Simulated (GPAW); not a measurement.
# TiB2 (P6/mmm) in GPAW: a series of runs

The runs below take TiB2 through single point, relaxation of cell and atoms, with LDA+U, PBEsol, PBEsol+D3, PBEsol+D3(BJ), PBEsol+D3(BJ)+ATM.

All numbers are computed with GPAW 26.7.0; they aren't measurements. Logs are shortened: lines on timing, memory, paths and dates and some standing lists are left out, and cuts for length are marked. The log counts tension as positive stress, the text compression.

## 1. The crystal as given

Symmetry: P6/mmm, No. 191, hexagonal system. The conventional cell has a = 3.029 Å, b = 3.029 Å, c = 3.228 Å, α = 90.00°, β = 90.00°, γ = 120.00°. Ti (site symmetry 6/mmm) is surrounded by 12 B at 2.38 Å. B (site symmetry -6m2) has 3 B at 1.75 Å as nearest neighbours.

## 2. Single point, LDA+U

Contents of run.py:

```python
from ase.dft.bandgap import bandgap
from ase.io import read, write
from ase.units import GPa
from gpaw import GPAW, PW, setup_paths

setup_paths.insert(0, '.')

atoms = read('TiB2.xyz')

calc = GPAW(mode=PW(600),
            xc='LDA',
            kpts={'size': (8, 8, 7), 'gamma': True},
            occupations={'name': 'fermi-dirac', 'width': 0.05},
            setups={'Ti': ':d,8.0'},
            nbands=20,
            maxiter=120,
            txt='gpaw.txt')
atoms.calc = calc
energy = atoms.get_potential_energy()
forces = atoms.get_forces()
stress = atoms.get_stress()
calc.write('gs.gpw')
write('result.traj', atoms)
print(f'Energy: {energy:.6f} eV')
print('Forces (eV/A):')
print(forces.round(4))
print('Stress (GPa):', (stress / GPa).round(3))
print('Fermi level:', round(calc.get_fermi_level(), 4), 'eV')
print(f'Gap: {bandgap(calc)[0]:.4f} eV, direct: {bandgap(calc, direct=True)[0]:.4f} eV')
```

Contents of TiB2.xyz:

```xyz
3
Lattice="3.0292000000 0.0000000000 0.0000000000 -1.5146000000 2.6233641531 0.0000000000 0.0000000000 0.0000000000 3.2284000000" Properties=species:S:1:pos:R:3 pbc="T T T"
Ti     0.0000000000      0.0000000000      0.0000000000
B      1.5146000002      0.8744547176      1.6142000000
B     -0.0000000002      1.7489094355      1.6142000000
```

Potentials or basis: PAW data sets generated in the run's folder for this functional, pw.

The run is started by

```
$ gpaw-setup -f LDA B Ti
$ OMP_NUM_THREADS=1 python run.py
```

gpaw.txt:

```text
__  _  _
 | _ |_)|_||  |
 |__||  | ||/\| - 26.7.0

Input parameters:
  mode=PW(ecut=600.0),
  kpts=MonkhorstPack(size=(8, 8, 7), gamma=True),
  maxiter=120,
  nbands=20,
  occupations=Occupations(name='fermi-dirac', width=0.05),
  setups={'Ti': ':d,8.0'},
  xc=XC(name='LDA')

Diagonalizing LCAO Hamiltonian
Converting LCAO to pw mode

         B  B

       Ti

Atoms  # Å, Bohr magnetons
|   | symbol |         x |        y |        z |    initial magnetic moments |
|---|--------|-----------|----------|----------|-----------------------------|
| 0 |     Ti |  0.000000 | 0.000000 | 0.000000 | ( 0.0000,  0.0000,  0.0000) |
| 1 |      B |  1.514600 | 0.874455 | 1.614200 | ( 0.0000,  0.0000,  0.0000) |
| 2 |      B | -0.000000 | 1.748909 | 1.614200 | ( 0.0000,  0.0000,  0.0000) |

Unit cell  # Å
| periodic |         x |        y |        z |  lengths |     angles |
|----------|-----------|----------|----------|----------|------------|
|      yes |  3.029200 | 0.000000 | 0.000000 | 3.029200 |  90.000000 |
|      yes | -1.514600 | 2.623364 | 0.000000 | 3.029200 |  90.000000 |
|      yes |  0.000000 | 0.000000 | 3.228400 | 3.228400 | 120.000000 |

Number of symmetries: 24
Symmetry operations  # r_c * U_cc + t_c -> r_c
|    | kind |            matrix            |
|----|------|------------------------------|
|  0 |  σ   |  1, 1, 0,  0,-1, 0,  0, 0, 1 |
|  1 |  C2  |  1, 1, 0,  0,-1, 0,  0, 0,-1 |
|  2 |  C6  |  1, 1, 0, -1, 0, 0,  0, 0, 1 |
|  3 |  S6  |  1, 1, 0, -1, 0, 0,  0, 0,-1 |
|  4 |  E   |  1, 0, 0,  0, 1, 0,  0, 0, 1 |
|  5 |  σ   |  1, 0, 0,  0, 1, 0,  0, 0,-1 |
|  6 |  σ   |  1, 0, 0, -1,-1, 0,  0, 0, 1 |
|  7 |  C2  |  1, 0, 0, -1,-1, 0,  0, 0,-1 |
|  8 |  σ   |  0, 1, 0,  1, 0, 0,  0, 0, 1 |
|  9 |  C2  |  0, 1, 0,  1, 0, 0,  0, 0,-1 |
| 10 |  C3  |  0, 1, 0, -1,-1, 0,  0, 0, 1 |
| 11 |  S3  |  0, 1, 0, -1,-1, 0,  0, 0,-1 |
| 12 |  C6  |  0,-1, 0,  1, 1, 0,  0, 0, 1 |
| 13 |  S6  |  0,-1, 0,  1, 1, 0,  0, 0,-1 |
| 14 |  σ   |  0,-1, 0, -1, 0, 0,  0, 0, 1 |
| 15 |  C2  |  0,-1, 0, -1, 0, 0,  0, 0,-1 |
| 16 |  σ   | -1, 0, 0,  1, 1, 0,  0, 0, 1 |
| 17 |  C2  | -1, 0, 0,  1, 1, 0,  0, 0,-1 |
| 18 |  C2  | -1, 0, 0,  0,-1, 0,  0, 0, 1 |
| 19 |  i   | -1, 0, 0,  0,-1, 0,  0, 0,-1 |
| 20 |  C3  | -1,-1, 0,  1, 0, 0,  0, 0, 1 |
| 21 |  S3  | -1,-1, 0,  1, 0, 0,  0, 0,-1 |
| 22 |  σ   | -1,-1, 0,  0, 1, 0,  0, 0, 1 |
| 23 |  C2  | -1,-1, 0,  0, 1, 0,  0, 0,-1 |

BZ-sampling:
  Number of BZ points: 448
  Number of IBZ points: 40

  Monkhorst-Pack size: [8, 8, 7]
  Monkhorst-Pack shift: [0.0625, 0.0625, 0.0]

K-points  # in reciprocal-cell coordinates
|     |                                coordinates |     weight |
|-----|--------------------------------------------|------------|
|   0 | (  0.00000000,   0.00000000,   0.00000000) | 0.00223214 |
|   1 | (  0.00000000,   0.00000000,   0.14285714) | 0.00446429 |
|   2 | (  0.00000000,   0.00000000,   0.28571429) | 0.00446429 |
|   3 | (  0.00000000,   0.00000000,   0.42857143) | 0.00446429 |
|   4 | (  0.12500000,   0.00000000,   0.00000000) | 0.01339286 |
|   5 | (  0.12500000,   0.00000000,   0.14285714) | 0.02678571 |
|   6 | (  0.12500000,   0.00000000,   0.28571429) | 0.02678571 |
|   7 | (  0.12500000,   0.00000000,   0.42857143) | 0.02678571 |
|   8 | (  0.25000000,  -0.12500000,   0.00000000) | 0.01339286 |
|   9 | (  0.25000000,  -0.12500000,   0.14285714) | 0.02678571 |
| ... |                                            |            |
|  39 | (  0.50000000,   0.50000000,   0.42857143) | 0.01339286 |

Plane wave coefficients: 869
Cutoff: 600.0 eV

Spin-components: 1 (collinear spins)
Bands:           20
Projectors:      16
Spin-degeneracy: 2
Datatype:        complex128

Parallelization:
  kpt:    1
  domain: 1
  band:   1

Density:
  Valence electrons: 18.0
  Components: 1
  Grid points: [18 18 20]
  Charge: 0.0  # |e|

Potential:
  Grid points: [18 18 20]

species:
  Ti:
    name:    Titanium
    Z:       22.0
    valence: 12
    core:    10
    charge:  0.0  # [|e|]
    Hubbard: {U: 8.0,  # eV
              l: 2,
              scale: True}
    compensation charges:
      type: gauss
      rc: 0.38  # [Å]
      lmax: 2
    cutoffs:
      filter: 2.23  # [Å]
      core: 1.02  # [Å]
    projectors
    | kind |    occ | energy [eV] | rcut [Å] |
    |------|--------|-------------|----------|
    |   3s |  2.000 |     -62.257 |    1.270 |
    |   4s |  2.000 |      -4.593 |    1.270 |
    |   3p |  6.000 |     -38.791 |    1.058 |
    |   4p |  0.000 |      -1.536 |    1.058 |
    |   3d |  2.000 |      -4.463 |    1.058 |
    |    d |        |      22.748 |    1.058 |

    Using partial waves for Ti as LCAO basis

  B:
    name:    Boron
    Z:       5.0
    valence: 3
    core:    2
    charge:  0.0  # [|e|]
    compensation charges:
      type: gauss
      rc: 0.20  # [Å]
      lmax: 2
    cutoffs:
      filter: 1.14  # [Å]
      core: 1.42  # [Å]
    projectors
    | kind |    occ | energy [eV] | rcut [Å] |
    |------|--------|-------------|----------|
    |   2s |  2.000 |      -9.383 |    0.635 |
    |   2p |  1.000 |      -3.714 |    0.635 |
    |    s |        |      17.828 |    0.635 |
    |    p |        |      23.498 |    0.635 |
    |    d |        |       0.000 |    0.635 |

    Using partial waves for B as LCAO basis

Reference energy: -24499.177627  # eV

eigensolver:
  PPCG
  Converge bands: occupied
  niter=2

density mixing:
  MSR1-Mixer
  Pratt-step length: 0.05
  Maximum mixing coefficient: 0.75
  Old densities: 10
  SVD Regularization: 0.005
  Good broyden scale: 1.0
  Trust region scale: 1.0
  Backstep threshold: 4.0
  History deletion threshold: 6.0
  Fourier metric: weight=20.0, sigma=0.015

occupation numbers:
  Fermi-Dirac:
    width: 0.0500  # eV

poisson solver:
  ecut: 4800.0  # eV

xc functional:
  name: None

convergence criteria:
- Maximum [total energy] change in last 3 cyles: 0.0005 eV / valence electron
- Maximum integral of absolute [dens]ity change: 0.0001 electrons / valence electron
- Maximum integral of absolute [eigenst]ate change: 4e-08 eV^2 / valence electron
maximum number of iterations: 120

SCF iterations
|iter     | |      energy | eigst |  dens |
|---------|-|-------------|-------|-------|
|iter:   1| |  -23.209990 | +0.27 |       |
|iter:   2| |  -22.195928 | -2.21 | -0.80 |
|iter:   3| |  -19.452481 | -0.74 | -0.86 |
|iter:   4| |  -19.389183 | -2.33 | -1.60 |
|iter:   5| |  -19.397187 | -3.46 | -1.99 |
|iter:   6| |  -19.396457c| -3.95 | -2.46 |
|iter:   7| |  -19.396638c| -5.54 | -3.27 |
|iter:   8| |  -19.396681c| -6.31 | -3.65 |
|iter:   9| |  -19.396687c| -6.90 | -4.07c|
|iter:  10| |  -19.396688c| -7.72c| -4.91c|

Converged in 10 steps
Energy contributions relative to reference atoms: (reference = -24499.177627)

Energy contributions:
  Kinetic:          14.764691
  Coulomb:         -14.223866
  Zero:              0.214610
  External:          0.000000
  Xc:              -20.151820
  Entropy:          -0.000607
  Spinorbit:         0.000000
  ----------------------------
  Free energy:     -19.396991
  Extrapolated:    -19.396688

dipole moment: (-4.902605, -8.491562, -10.450001)  # |e|*Ang

Fermi level: 12.363
Eigenvalues  # (at kpt = [0.000, 0.000, 0.000])
| band index |      eig [eV] | occ [0-2] |
|------------|---------------|-----------|
|          0 |       -46.942 |     2.000 |
|          1 |       -23.542 |     2.000 |
|          2 |       -23.197 |     2.000 |
|          3 |       -23.197 |     2.000 |
|          4 |        -1.872 |     2.000 |
|          5 |         9.146 |     2.000 |
|          6 |         9.308 |     2.000 |
|          7 |         9.308 |     2.000 |
|          8 |        10.073 |     2.000 |
|          9 |        14.578 |     0.000 |
|         10 |        14.578 |     0.000 |
|         11 |        15.932 |     0.000 |
|         12 |        15.932 |     0.000 |
|         13 |        17.257 |     0.000 |
|         14 |        17.257 |     0.000 |
|         15 |        18.596 |     0.000 |
|         16 |        20.960 |     0.000 |
|        ... |               |           |
|         19 |        35.453 |     0.000 |

No gap
No difference between direct/indirect transitions

Forces  # eV/Ang
|       x |       y |       z |
|---------|---------|---------|
| 0.00000 | 0.00000 | 0.00000 |  # Ti   0
| 0.00000 | 0.00000 | 0.00000 |  # B    1
| 0.00000 | 0.00000 | 0.00000 |  # B    2

Stress tensor  # eV/Ang^3
|         x |         y |         z |
|-----------|-----------|-----------|
|  0.011772 | -0.000000 |  0.000000 |
| -0.000000 |  0.011772 |  0.000000 |
|  0.000000 |  0.000000 | -0.012071 |

# Writing to gs.gpw (mode='')
```

stdout:

```text
Energy: -19.396688 eV
Forces (eV/A):
[[0. 0. 0.]
 [0. 0. 0.]
 [0. 0. 0.]]
Stress (GPa): [ 1.886  1.886 -1.934  0.     0.    -0.   ]
Fermi level: 12.3634 eV
Gap: 0.0000 eV, direct: 0.0000 eV
```

Run time: 30 s. Hardware: 1 thread of Intel Xeon Platinum 8175M at 2.50GHz (Skylake/Cascade Lake), shared host; peak memory 0.15 GiB.

Results:

```
Free energy            : -19.3970 eV
Pressure               : -0.6 GPa
Band gap on the k mesh : none (metal or under the smearing width)
```

Caveat: the cutoff is short for stress and forces, so pressures can be off by a GPa or more; U without spin polarisation on a metal has little footing; the U is typed as a test and isn't derived for this compound.

## 3. Relaxation of cell and atoms, PBEsol

Contents of run.py:

```python
from ase import Atoms
from ase.filters import FrechetCellFilter
from ase.io import write
from ase.optimize import BFGS
from gpaw import GPAW, PW, setup_paths

setup_paths.insert(0, '.')

atoms = Atoms(['Ti', 'B', 'B'],
              cell=[[3.0292, 0.0, 0.0],
                    [-1.5146, 2.6233641531, 0.0],
                    [0.0, 0.0, 3.2284]],
              scaled_positions=[[0.0, 0.0, 0.0],
                                [0.6666666667, 0.3333333333, 0.5],
                                [0.3333333333, 0.6666666667, 0.5]],
              pbc=True)

calc = GPAW(mode=PW(800),
            xc='PBEsol',
            kpts={'size': (7, 7, 6), 'gamma': True},
            occupations={'name': 'fermi-dirac', 'width': 0.05},
            nbands=20,
            convergence={'density': 1e-05, 'forces': 0.0001},
            maxiter=150,
            txt='gpaw.txt')
atoms.calc = calc
opt = BFGS(FrechetCellFilter(atoms), trajectory='relax.traj', logfile='-')
done = opt.run(fmax=0.02, steps=60)
calc.write('gs.gpw')
write('result.traj', atoms)
print('Converged:', done)
print('Cell:', atoms.cell.cellpar().round(4))
print('Volume:', round(atoms.get_volume(), 4))
print(atoms.get_scaled_positions().round(5))
```

Potentials or basis: PAW data sets generated in the run's folder for this functional, pw.

The run is started by

```
$ gpaw-setup -f PBEsol B Ti
$ OMP_NUM_THREADS=1 python run.py
```

It took 35 s on 1 thread of Intel Xeon 6975P-C (Granite Rapids), shared host; peak memory 0.24 GiB.

The run converged. Its results:

- Free energy: -24.7490 eV
- Relaxed volume: 8.39 Å³/atom
- Relaxed cell: a = 3.020 Å, b = 3.020 Å, c = 3.185 Å, α = 90.00°, β = 90.00°, γ = 120.00°
- Space group after relaxing (to 0.05 Å): P6/mmm (No. 191)
- Energy gained by relaxing: 2.6 meV/atom
- Ionic steps: 5
- Pressure after relaxing: 0.0 GPa
- Band gap on the k mesh: none (metal or under the smearing width)

Step by step:
```
step  energy change (eV)  largest force (eV/Å)  pressure (GPa)  volume (Å³)
   1              0.0000                0.0000           -4.65        25.66
   2             -0.0024                0.0000           -3.79        25.56
   3             -0.0070                0.0000            0.44        25.14
   4             -0.0071                0.0000            0.36        25.14
   5             -0.0077                0.0000            0.00        25.16
```

Final structure:
```
CELL_PARAMETERS angstrom
3.02016 0.00000 0.00000
-1.51008 2.61554 0.00000
0.00000 0.00000 3.18539
ATOMIC_POSITIONS crystal
Ti 0.00000 0.00000 0.00000
B 0.66667 0.33333 0.50000
B 0.33333 0.66667 0.50000
```

Levels at points of the mesh, in eV from the Fermi level:
```tsv
k point	band 5	band 6	band 7	band 8	band 9	band 10	band 11	band 12	band 13	band 14
(0.00, 0.00, 0.00)	-13.46	-2.60	-2.60	-2.10	-2.06	2.07	2.07	3.95	3.95	5.87
(0.00, 0.00, 0.50)	-11.42	-7.58	-0.47	-0.47	-0.15	-0.15	0.55	0.55	1.92	6.63
```

Caveat: the real-space grid changes only in steps as the cell moves.

## 4. Relaxation of cell and atoms, PBEsol+D3

run.py, as its differences from that of step 3:

```diff
@@ -1,2 +1,3 @@
 from ase import Atoms
+from ase.calculators.mixing import SumCalculator
 from ase.filters import FrechetCellFilter
@@ -4,2 +5,3 @@
 from ase.optimize import BFGS
+from dftd3.ase import DFTD3
 from gpaw import GPAW, PW, setup_paths
@@ -25,3 +27,3 @@
             txt='gpaw.txt')
-atoms.calc = calc
+atoms.calc = SumCalculator([calc, DFTD3(method='pbesol', damping='d3zero')])
 opt = BFGS(FrechetCellFilter(atoms), trajectory='relax.traj', logfile='-')
```

The run is started by

```
$ gpaw-setup -f PBEsol B Ti
$ OMP_NUM_THREADS=1 python run.py
```

It took 47 s on 1 thread of Intel Xeon 6975P-C (Granite Rapids), shared host; peak memory 0.24 GiB.

It converged, with:

* Free energy: -25.4639 eV
* Relaxed volume: 8.24 Å³/atom
* Relaxed cell: a = 3.004 Å, b = 3.004 Å, c = 3.163 Å, α = 90.00°, β = 90.00°, γ = 120.00°
* Space group after relaxing (to 0.05 Å): P6/mmm (No. 191)
* Energy gained by relaxing: 9.5 meV/atom
* Ionic steps: 6
* Pressure after relaxing: -0.2 GPa
* Band gap on the k mesh: none (metal or under the smearing width)
* Dispersion energy per atom: -0.241 eV

Stress tensor (GPa, compression positive):
```
-0.15  0.00  0.00
 0.00 -0.15  0.00
 0.00  0.00 -0.26
```

The path:
```
step  energy change (eV)  largest force (eV/Å)  pressure (GPa)  volume (Å³)
   1              0.0000                0.0000           -9.49        25.66
   2             -0.0097                0.0000           -7.72        25.47
   3             -0.0271                0.0000            0.58        24.68
   4             -0.0275                0.0000            0.28        24.70
   5             -0.0285                0.0000           -0.37        24.74
   6             -0.0285                0.0000           -0.19        24.72
```

Final structure:
```
CELL_PARAMETERS angstrom
3.00442 0.00000 0.00000
-1.50221 2.60190 0.00000
0.00000 0.00000 3.16276
ATOMIC_POSITIONS crystal
Ti 0.00000 0.00000 0.00000
B 0.66667 0.33333 0.50000
B 0.33333 0.66667 0.50000
```

Levels at points of the mesh, in eV from the Fermi level:
```tsv
k point	band 5	band 6	band 7	band 8	band 9	band 10	band 11	band 12	band 13	band 14
(0.00, 0.00, 0.00)	-13.55	-2.66	-2.66	-2.10	-2.08	2.13	2.13	4.05	4.05	5.93
(0.00, 0.00, 0.50)	-11.45	-7.65	-0.47	-0.47	-0.16	-0.16	0.56	0.56	1.99	6.67
```

Caveat: the real-space grid changes only in steps as the cell moves; pairwise dispersion overbinds metals, which lowers pressure and volume.

(Continued in part 2 of 2.)
